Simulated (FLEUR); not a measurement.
# GaN (F-43m) in FLEUR: further runs

The runs below take GaN through band structure, equation of state, with BLYP.

All numbers are computed with FLEUR MaX-R8.1 (later development tree); they aren't measurements. Logs are shortened: lines on timing, memory, paths and dates and some standing lists are left out, and cuts for length are marked.

**What was measured.**

From a printed reference work, textbook, for a bulk crystal of GaN at 0 K: band gap 3.299 eV (direct).

How close the calculation comes is told below.

## 1. The crystal as given

Symmetry: F-43m, No. 216, cubic system. The conventional cell has a = 4.507 Å, b = 4.507 Å, c = 4.507 Å, α = 90.00°, β = 90.00°, γ = 90.00°. Ga (site symmetry -43m) has 4 N at 1.95 Å as nearest neighbours. N (site symmetry -43m) has 4 Ga at 1.95 Å as nearest neighbours.

The cell is a database's computed one.

## 2. Band structure, BLYP

inp.xml reads:

```xml
<?xml version="1.0" encoding="UTF-8" standalone="no"?>
<fleurInput fleurInputVersion="0.39">
   <comment>
      GaN                                                                                                 
   </comment>
   <calculationSetup>
      <cutoffs Kmax="5.05" Gmax="15.7" GmaxXC="15.7" numbands="0"/>
      <scfLoop itmax="60" minDistance="0.00001" maxIterBroyd="15" imix="Anderson" alpha="0.05" precondParam="0.0" spinf="2.0" sdNocoIR="T"/>
      <coreElectrons ctail="T" frcor="F" kcrel="0" coretail_lmax="0"/>
      <xcFunctional name="LibXC" relativisticCorrections="F">
         <LibXCName exchange="gga_x_b88" correlation="gga_c_lyp"/>
      </xcFunctional>
      <magnetism jspins="1"/>
      <soc l_soc="F" theta="0.0" phi="0.0" spav="F"/>
      <expertModes spex="0" secvar="F"/>
      <geometryOptimization l_f="F" forcealpha="1.0" forcemix="BFGS" epsdisp="0.00001" epsforce="0.00001"/>
      <ldaU l_linMix="F" mixParam="0.05" spinf="1.0"/>
   </calculationSetup>
   <cell>
      <bzIntegration valenceElectrons="26.0" mode="hist" fermiSmearingEnergy="0.00183747">
         <kPointListSelection listName="default-1"/>
         <!-- k-points included here -->
         <xi:include xmlns:xi="http://www.w3.org/2001/XInclude" href="kpts.xml"> </xi:include>
      </bzIntegration>
[... 33 lines left out ...]
            <valenceConfig>(2s1/2) (2p1/2) (2p3/2)</valenceConfig>
            <stateOccupation state="(2p1/2)" spinUp="0.500000" spinDown="0.500000"/>
            <stateOccupation state="(2p3/2)" spinUp="1.000000" spinDown="1.000000"/>
         </electronConfig>
         <energyParameters s="2" p="2" d="3" f="4"/>
         <lo type="SCLO" l="0" n="2" eDeriv="2"/>
         <lo type="SCLO" l="1" n="2" eDeriv="2"/>
         <lo type="SCLO" l="2" n="3" eDeriv="2"/>
      </species>
   </atomSpecies>
   <atomGroups>
      <atomGroup species="Gallium (Ga)">
         <relPos label="                   1">.0000000000 .0000000000 .0000000000</relPos>
         <force calculate="T" relaxXYZ="TTT"/>
      </atomGroup>
      <atomGroup species="Nitrogen (N)">
         <relPos label="                   2">1.000/4.000 1.000/4.000 1.000/4.000</relPos>
         <force calculate="T" relaxXYZ="TTT"/>
      </atomGroup>
   </atomGroups>
   <output dos="F" band="F" slice="F">
      <checks vchk="F" cdinf="F"/>
      <bandDOS minEnergy="-.5*Htr" maxEnergy="0.5*Htr" sigma="0.015" storeEVData="T"/>
      <vacuumDOS vacdos="F" integ="F" star="F" nstars="0" locx1="0.0" locy1="0.0" locx2="0.0" locy2="0.0" nstm="0" tworkf="0.0"/>
      <unfoldingBand unfoldBand="F" supercellX="1" supercellY="1" supercellZ="1"/>
      <plotting iplot="0" polar="F">
         <plot TwoD="T" vec1="  1.0  0.0  0.0" vec2="  0.0  1.0  0.0" vec3="  0.0  0.0  1.0" zero="  0.0  0.0  0.0" file="plot"/>
      </plotting>
      <chargeDensitySlicing numkpt="0" minEigenval="0.0" maxEigenval="0.0" nnne="0" pallst="F"/>
      <specialOutput eonly="F"/>
      <moessbauerParams electricFieldGradient="T" isomerShift="T" coreHyperfine="T" valenceHyperfine="T"/>
      <magneticCircularDichroism mcd="F" energyLo="-10.0" energyUp="0.0"/>
   </output>
  <!-- We include the file relax.xml here to enable relaxations (see documentation) -->
  <xi:include xmlns:xi="http://www.w3.org/2001/XInclude" href="relax.xml"> <xi:fallback/> </xi:include>
</fleurInput>
```

crystal.txt reads:

```
GaN
&input cartesian=F /
0.0000000000  2.2535006075  2.2535006075
2.2535006075  0.0000000000  2.2535006075
2.2535006075  2.2535006075  0.0000000000
1.8897261246
1.0 1.0 1.0

2
31 0.0000000000  0.0000000000  0.0000000000
7 0.2500000000  0.2500000000  0.2500000000

&kpt div1=10 div2=10 div3=10 gamma=T /
```

inp.xml (bands) reads:

```
<?xml version="1.0" encoding="UTF-8" standalone="no"?>
<fleurInput fleurInputVersion="0.39">
   <comment>
      GaN                                                                                                 
   </comment>
   <calculationSetup>
      <cutoffs Kmax="5.05" Gmax="15.7" GmaxXC="15.7" numbands="0"/>
      <scfLoop itmax="60" minDistance="0.00001" maxIterBroyd="15" imix="Anderson" alpha="0.05" precondParam="0.0" spinf="2.0" sdNocoIR="T"/>
      <coreElectrons ctail="T" frcor="F" kcrel="0" coretail_lmax="0"/>
      <xcFunctional name="LibXC" relativisticCorrections="F">
         <LibXCName exchange="gga_x_b88" correlation="gga_c_lyp"/>
      </xcFunctional>
      <magnetism jspins="1"/>
      <soc l_soc="F" theta="0.0" phi="0.0" spav="F"/>
      <expertModes spex="0" secvar="F"/>
      <geometryOptimization l_f="F" forcealpha="1.0" forcemix="BFGS" epsdisp="0.00001" epsforce="0.00001"/>
      <ldaU l_linMix="F" mixParam="0.05" spinf="1.0"/>
   </calculationSetup>
   <cell>
      <bzIntegration valenceElectrons="26.0" mode="hist" fermiSmearingEnergy="0.00183747">
         <kPointListSelection listName="path-1"/>
         <!-- k-points included here -->
         <xi:include xmlns:xi="http://www.w3.org/2001/XInclude" href="kpts.xml"> </xi:include>
      </bzIntegration>
      <!-- symmetry operations included here -->
[... 34 lines left out ...]
            <stateOccupation state="(2p3/2)" spinUp="1.000000" spinDown="1.000000"/>
         </electronConfig>
         <energyParameters s="2" p="2" d="3" f="4"/>
         <lo type="SCLO" l="0" n="2" eDeriv="2"/>
         <lo type="SCLO" l="1" n="2" eDeriv="2"/>
         <lo type="SCLO" l="2" n="3" eDeriv="2"/>
      </species>
   </atomSpecies>
   <atomGroups>
      <atomGroup species="Gallium (Ga)">
         <relPos label="                   1">.0000000000 .0000000000 .0000000000</relPos>
         <force calculate="T" relaxXYZ="TTT"/>
      </atomGroup>
      <atomGroup species="Nitrogen (N)">
         <relPos label="                   2">1.000/4.000 1.000/4.000 1.000/4.000</relPos>
         <force calculate="T" relaxXYZ="TTT"/>
      </atomGroup>
   </atomGroups>
   <output dos="F" band="T" slice="F">
      <checks vchk="F" cdinf="F"/>
      <bandDOS minEnergy="-.5*Htr" maxEnergy="0.5*Htr" sigma="0.015" storeEVData="T"/>
      <vacuumDOS vacdos="F" integ="F" star="F" nstars="0" locx1="0.0" locy1="0.0" locx2="0.0" locy2="0.0" nstm="0" tworkf="0.0"/>
      <unfoldingBand unfoldBand="F" supercellX="1" supercellY="1" supercellZ="1"/>
      <plotting iplot="0" polar="F">
         <plot TwoD="T" vec1="  1.0  0.0  0.0" vec2="  0.0  1.0  0.0" vec3="  0.0  0.0  1.0" zero="  0.0  0.0  0.0" file="plot"/>
      </plotting>
      <chargeDensitySlicing numkpt="0" minEigenval="0.0" maxEigenval="0.0" nnne="0" pallst="F"/>
      <specialOutput eonly="F"/>
      <moessbauerParams electricFieldGradient="T" isomerShift="T" coreHyperfine="T" valenceHyperfine="T"/>
      <magneticCircularDichroism mcd="F" energyLo="-10.0" energyUp="0.0"/>
   </output>
  <!-- We include the file relax.xml here to enable relaxations (see documentation) -->
  <xi:include xmlns:xi="http://www.w3.org/2001/XInclude" href="relax.xml"> <xi:fallback/> </xi:include>
</fleurInput>
```

Potentials or basis: all-electron, FLAPW.

Launch:

```
> inpgen -f crystal.txt -profile fastHighL
> # inp.xml edited to the form shown
> fleur_MPI
> fleur_MPI   # second run, on inp.xml (bands)
```

The log of the run:

```text
Welcome to FLEUR        (www.flapw.de)
      MaX-Release 8.1          (www.max-centre.eu)
 func_ids         131         106         131         106
The functional 'Becke 88' is an exchange functional, it belongs to the 'GGA' family and is defined in the reference(s):
[1] A. D. Becke.,  Phys. Rev. A 38, 3098 (1988)
The functional 'Lee, Yang & Parr' is a correlation functional, it belongs to the 'GGA' family and is defined in the reference(s):
[1] C. Lee, W. Yang, and R. G. Parr.,  Phys. Rev. B 37, 785 (1988)
[2] B. Miehlich, A. Savin, H. Stoll, and H. Preuss.,  Chem. Phys. Lett. 157, 200 (1989)
 Using same functional for VXC and EXC

 ========== k-point set info ==========
 Selected k-point list: default-1
 k-point list type: mesh
 10 x 10 x 10
 Number of k points: 47

 ------------Calculation Setup---------------------------
 Number of MPI-tasks      :            1
 Number of PE/node        :            1
 Number of OMP-threads    :            1
 Most efficient MPI parallelization for:
           1          47
 Additional eigenvalue parallelization possible
 Number of basis functions:          428
 Approximate size of matrices (H+S) per k-point:         0.005 GB
 --------------------------------------------------------
 Iteration:     1   Distance:      33.01773960 me/bohr^3
 Iteration:     2   Distance:      28.94978658 me/bohr^3
 Iteration:     3   Distance:      12.88084190 me/bohr^3
 Iteration:     4   Distance:       7.11891265 me/bohr^3
 Iteration:     5   Distance:       4.19310495 me/bohr^3
 Iteration:     6   Distance:       0.41811864 me/bohr^3
 Iteration:     7   Distance:       0.37247943 me/bohr^3
 Iteration:     8   Distance:       0.03067943 me/bohr^3
 Iteration:     9   Distance:       0.03492867 me/bohr^3
 Iteration:    10   Distance:       0.00198554 me/bohr^3
 Iteration:    11   Distance:       0.00132429 me/bohr^3
 Iteration:    12   Distance:       0.00044444 me/bohr^3
 Iteration:    13   Distance:       0.00002064 me/bohr^3
 Iteration:    14   Distance:       0.00001963 me/bohr^3
 Iteration:    15   Distance:       0.00000072 me/bohr^3

 ********************************************************************
 Run finished successfully
 Stop message:
   all done
 ********************************************************************
```

Run time: 69 s. Hardware: 1 thread of Arm Neoverse V1, shared host; peak memory 0.06 GiB.

Results:

* Free energy: -54404.1825 eV
* Band gap on the k mesh: 1.83 eV, direct
* Band gap along the path: 1.83 eV, direct
* Valence electrons inside the program's atomic spheres: Ga 18.74; N 3.61 (radii Ga 1.94, N 1.48 bohr)

Levels at the corners of the path, in eV from the valence-band top:
```tsv
point	band 10	band 11	band 12	band 13	band 14	band 15	band 16	band 17
Γ	-13.33	0.00	0.00	0.00	1.83	10.31	10.31	10.31
X	-11.52	-6.11	-2.66	-2.66	3.61	6.68	11.86	13.94
W	-11.25	-5.70	-3.61	-3.55	6.43	8.25	10.34	11.38
K	-11.37	-5.85	-4.15	-2.14	5.21	7.81	11.21	12.84
Γ	-13.33	0.00	0.00	0.00	1.83	10.31	10.31	10.31
L	-11.98	-6.95	-0.96	-0.96	4.68	8.88	10.43	10.43
U	-11.37	-5.85	-4.15	-2.14	5.21	7.81	11.21	12.84
W	-11.25	-5.70	-3.61	-3.55	6.43	8.25	10.34	11.38
L	-11.98	-6.95	-0.96	-0.96	4.68	8.88	10.43	10.43
K	-11.37	-5.85	-4.15	-2.14	5.21	7.81	11.21	12.84
U	-11.37	-5.85	-4.15	-2.14	5.21	7.81	11.21	12.84
X	-11.52	-6.11	-2.66	-2.66	3.61	6.68	11.86	13.94
```

Core levels (eV from the Fermi level):
| atom | levels |
| --- | --- |
| 1 Ga | 1s1/2 -10224.1, 2s1/2 -1256.1, 2p1/2 -1111.6, 2p3/2 -1083.9 |
| 2 N | 1s1/2 -375.6 |

## 3. Equation of state, BLYP, 10.76 Å³/atom (volume scaled by 0.94)

Changes to inp.xml since step 2:

```diff
@@ -6,3 +6,3 @@
    <calculationSetup>
-      <cutoffs Kmax="5.05" Gmax="15.7" GmaxXC="15.7" numbands="0"/>
+      <cutoffs Kmax="5.21" Gmax="16.2" GmaxXC="16.2" numbands="0"/>
       <scfLoop itmax="60" minDistance="0.00001" maxIterBroyd="15" imix="Anderson" alpha="0.05" precondParam="0.0" spinf="2.0" sdNocoIR="T"/>
@@ -26,3 +26,3 @@
       <xi:include xmlns:xi="http://www.w3.org/2001/XInclude" href="sym.xml"> </xi:include>
-      <bulkLattice scale="1.0">
+      <bulkLattice scale="0.9795861087">
          <bravaisMatrix>
@@ -36,3 +36,3 @@
       <species name="Gallium (Ga)" element="Ga" atomicNumber="31">
-         <mtSphere radius="1.94" gridPoints="641" logIncrement="0.019"/>
+         <mtSphere radius="1.88" gridPoints="641" logIncrement="0.019"/>
          <atomicCutoffs lmax="8" lnonsphr="6"/>
@@ -53,3 +53,3 @@
       <species name="Nitrogen (N)" element="N" atomicNumber="7">
-         <mtSphere radius="1.48" gridPoints="489" logIncrement="0.021"/>
+         <mtSphere radius="1.44" gridPoints="489" logIncrement="0.021"/>
          <atomicCutoffs lmax="8" lnonsphr="6"/>
```

Potentials or basis: all-electron, FLAPW.

Launch:

```
> inpgen -f crystal.txt -profile fastHighL
> # inp.xml edited to the form shown
> fleur_MPI
```

The log of the run:

```text
Welcome to FLEUR        (www.flapw.de)
      MaX-Release 8.1          (www.max-centre.eu)
 func_ids         131         106         131         106
The functional 'Becke 88' is an exchange functional, it belongs to the 'GGA' family and is defined in the reference(s):
[1] A. D. Becke.,  Phys. Rev. A 38, 3098 (1988)
The functional 'Lee, Yang & Parr' is a correlation functional, it belongs to the 'GGA' family and is defined in the reference(s):
[1] C. Lee, W. Yang, and R. G. Parr.,  Phys. Rev. B 37, 785 (1988)
[2] B. Miehlich, A. Savin, H. Stoll, and H. Preuss.,  Chem. Phys. Lett. 157, 200 (1989)
 Using same functional for VXC and EXC

 ========== k-point set info ==========
 Selected k-point list: default-1
 k-point list type: mesh
 10 x 10 x 10
 Number of k points: 47

 ------------Calculation Setup---------------------------
 Number of MPI-tasks      :            1
 Number of PE/node        :            1
 Number of OMP-threads    :            1
 Most efficient MPI parallelization for:
           1          47
 Additional eigenvalue parallelization possible
 Number of basis functions:          443
 Approximate size of matrices (H+S) per k-point:         0.006 GB
 --------------------------------------------------------
 Iteration:     1   Distance:      34.65064769 me/bohr^3
 Iteration:     2   Distance:      30.46835806 me/bohr^3
 Iteration:     3   Distance:      13.12480112 me/bohr^3
 Iteration:     4   Distance:       7.37962901 me/bohr^3
 Iteration:     5   Distance:       4.36709548 me/bohr^3
 Iteration:     6   Distance:       0.41706120 me/bohr^3
 Iteration:     7   Distance:       0.38215399 me/bohr^3
 Iteration:     8   Distance:       0.02971669 me/bohr^3
 Iteration:     9   Distance:       0.02552562 me/bohr^3
 Iteration:    10   Distance:       0.00132388 me/bohr^3
 Iteration:    11   Distance:       0.00122033 me/bohr^3
 Iteration:    12   Distance:       0.00031510 me/bohr^3
 Iteration:    13   Distance:       0.00005775 me/bohr^3
 Iteration:    14   Distance:       0.00001462 me/bohr^3
 Iteration:    15   Distance:       0.00000381 me/bohr^3

 ********************************************************************
 Run finished successfully
 Stop message:
   all done
 ********************************************************************
```

Run time: 63 s. Hardware: 1 thread of Arm Neoverse V1, shared host; peak memory 0.08 GiB.

What came out:

* Free energy: -54404.0306 eV
* Band gap on the k mesh: 2.24 eV, direct
* Valence electrons inside the program's atomic spheres: Ga 18.63; N 3.52 (radii Ga 1.88, N 1.44 bohr)

## 4. Equation of state, BLYP, 10.99 Å³/atom (volume scaled by 0.96)

Changes to inp.xml since step 3:

```diff
@@ -26,3 +26,3 @@
       <xi:include xmlns:xi="http://www.w3.org/2001/XInclude" href="sym.xml"> </xi:include>
-      <bulkLattice scale="0.9795861087">
+      <bulkLattice scale="0.9864848297">
          <bravaisMatrix>
```

Launch:

```
> inpgen -f crystal.txt -profile fastHighL
> # inp.xml edited to the form shown
> fleur_MPI
```

Wall time 64 s (1 thread of Arm Neoverse V1, shared host); peak memory 0.09 GiB.

It converged, with:

```yaml
Free_energy: -54404.0951 eV
Band_gap_on_the_k_mesh: 2.10 eV, direct
Valence_electrons_inside_the_program's_atomic_spheres: Ga 18.62; N 3.50 (radii Ga 1.88, N 1.44 bohr)
```

## 5. Equation of state, BLYP, 11.44 Å³/atom

Changes to inp.xml since step 4:

```diff
@@ -26,3 +26,3 @@
       <xi:include xmlns:xi="http://www.w3.org/2001/XInclude" href="sym.xml"> </xi:include>
-      <bulkLattice scale="0.9864848297">
+      <bulkLattice scale="1.0000000000">
          <bravaisMatrix>
```

Launch:

```
> inpgen -f crystal.txt -profile fastHighL
> # inp.xml edited to the form shown
> fleur_MPI
```

Wall time 70 s (1 thread of Arm Neoverse V1, shared host); peak memory 0.09 GiB.

Results (log left out):

```
Free energy                                           : -54404.1823 eV
Band gap on the k mesh                                : 1.82 eV, direct
Valence electrons inside the program's atomic spheres : Ga 18.59; N 3.47 (radii Ga 1.88, N 1.44 bohr)
```

## 6. Equation of state, BLYP, 11.90 Å³/atom (volume scaled by 1.04)

Changes to inp.xml since step 5:

```diff
@@ -26,3 +26,3 @@
       <xi:include xmlns:xi="http://www.w3.org/2001/XInclude" href="sym.xml"> </xi:include>
-      <bulkLattice scale="1.0000000000">
+      <bulkLattice scale="1.0131594038">
          <bravaisMatrix>
```

Potentials or basis: all-electron, FLAPW.

Launch:

```
> inpgen -f crystal.txt -profile fastHighL
> # inp.xml edited to the form shown
> fleur_MPI
```

Run time: 94 s. Hardware: 1 thread of Arm Neoverse V1, shared host; peak memory 0.09 GiB.

The run converged. Its results:

| Property | Result |
| --- | --- |
| Free energy | -54404.2231 eV |
| Band gap on the k mesh | 1.56 eV, direct |
| Valence electrons inside the program's atomic spheres | Ga 18.56; N 3.44 (radii Ga 1.88, N 1.44 bohr) |

## 7. Equation of state, BLYP, 12.13 Å³/atom (volume scaled by 1.06)

Changes to inp.xml since step 6:

```diff
@@ -26,3 +26,3 @@
       <xi:include xmlns:xi="http://www.w3.org/2001/XInclude" href="sym.xml"> </xi:include>
-      <bulkLattice scale="1.0131594038">
+      <bulkLattice scale="1.0196128224">
          <bravaisMatrix>
```

Launch:

```
> inpgen -f crystal.txt -profile fastHighL
> # inp.xml edited to the form shown
> fleur_MPI
```

Wall time 77 s (1 thread of Arm Neoverse V1, shared host); peak memory 0.09 GiB.

Results (log left out):

| Property | Result |
| --- | --- |
| Free energy | -54404.2287 eV |
| Band gap on the k mesh | 1.43 eV, direct |
| Valence electrons inside the program's atomic spheres | Ga 18.55; N 3.43 (radii Ga 1.88, N 1.44 bohr) |

## 8. Equation of state, BLYP

No new run: the results of the series are fitted here.

What came out:

| Item | Value |
| --- | --- |
| Equilibrium volume | 12.17 Å³/atom (rough: see the caveat) |
| Bulk modulus | 156 GPa (rough) |

Energy against volume, from the lowest point:
```tsv
volume (Å³/atom)	energy (meV/atom)
10.757	99.03
10.986	66.80
11.444	23.22
11.902	2.81
12.131	0.00
```

Caveat: the minimum lies near or beyond the end of the volumes run.

## 9. Comparison with measurements

Step 2. A measured gap of GaN is 3.299 eV (direct; 0 K; a printed reference work, textbook); the calculated 1.83 eV misses it by -1.47 eV. Spin-orbit coupling on Ga is left out. The value is that of BLYP, without temperature or zero-point motion. Semilocal functionals fall short of measured gaps as a rule. The cell is a database's relaxed one, not the measured one, which moves gaps too.
